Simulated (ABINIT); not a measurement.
An input for ABINIT 10.8.3 (patched build) (NbAl3):

run.py

```python
import json, os
import numpy as np
from ase.optimize import BFGS
from ase.filters import FrechetCellFilter
from ase.units import GPa
from ase.calculators.mixing import SumCalculator
from dftd4.ase import DFTD4
from ase.calculators.abinit import Abinit, AbinitProfile
from ase import Atoms

atoms = Atoms(['Nb', 'Al', 'Al', 'Al'],
              cell=[[-1.9169829227, 1.9169829227, 4.2924503537], [1.9169829227, -1.9169829227, 4.2924503537], [1.9169829227, 1.9169829227, -4.2924503537]],
              scaled_positions=[[0.0, 0.0, 0.0], [0.25, 0.75, 0.5], [0.75, 0.25, 0.5], [0.5, 0.5, 0.0]],
              pbc=True)

profile = AbinitProfile(command='abinit', pp_paths=[os.path.abspath('pseudos')])
params = dict(
    pps='pawxml', xc='PBE',
    chksymtnons=0,
    tolsym=1e-05,
    ecut=435.3822,
    pawecutdg=870.7644,
    pawxcdev=0,
    kptopt=1,
    ngkpt=[6, 6, 6],
    nshiftk=1,
    shiftk=[0.0, 0.0, 0.0],
    ixc=11,
    nband=15,
    occopt=3,
    tsmear=0.05,
    nstep=100,
    tolvrs=1e-09,
    prtwf=0,
    prtden=0,
    ecutsm=0.5,
)

atoms.calc = SumCalculator([Abinit(profile=profile, directory='run', **params), DFTD4(method='pbe')])
opt = BFGS(FrechetCellFilter(atoms), trajectory='opt.traj')
converged = opt.run(fmax=0.05, steps=30)
print('converged', converged)
print('cell (A)', np.round(atoms.cell[:], 5).tolist())
energy = atoms.get_potential_energy()
forces = atoms.get_forces()
stress = atoms.get_stress()
print(f'energy {energy:.6f} eV')
print('forces (eV/A)')
print(np.round(forces, 5))
print('stress (GPa, Voigt, tension positive)', np.round(stress / GPa, 4))
json.dump(dict(energy=energy, forces=forces.tolist(), stress=stress.tolist(), cell=atoms.cell.tolist(), frac=atoms.get_scaled_positions(wrap=False).tolist()), open('results.json', 'w'))
```

Potentials or basis: JTH PAW PBE v2.0.

The run is started by

```console
$ python run.py
```

Question: What does the program do with it?

Answer: The run stopped without a result. It printed:

Output:

```text
Step          Energy          fmax
BFGS:    0    -1740.468356        0.167151
subprocess.CalledProcessError: Command '['abinit', 'abinit.in']' returned non-zero exit status 14.
```

abinit.abo:

```text
.Version 10.8.3 of ABINIT
 Symmetries : space group I4/m m m (#139); Bravais tI (body-center tetrag.)
[... 123 lines left out ...]
    have to be given with a better precision.
...
```

The PBE+D4 cell relaxation behind this (4 atoms in its input) lasted 31 s of wall time on one thread of Arm Neoverse V1. The host was shared, so the time is rough.
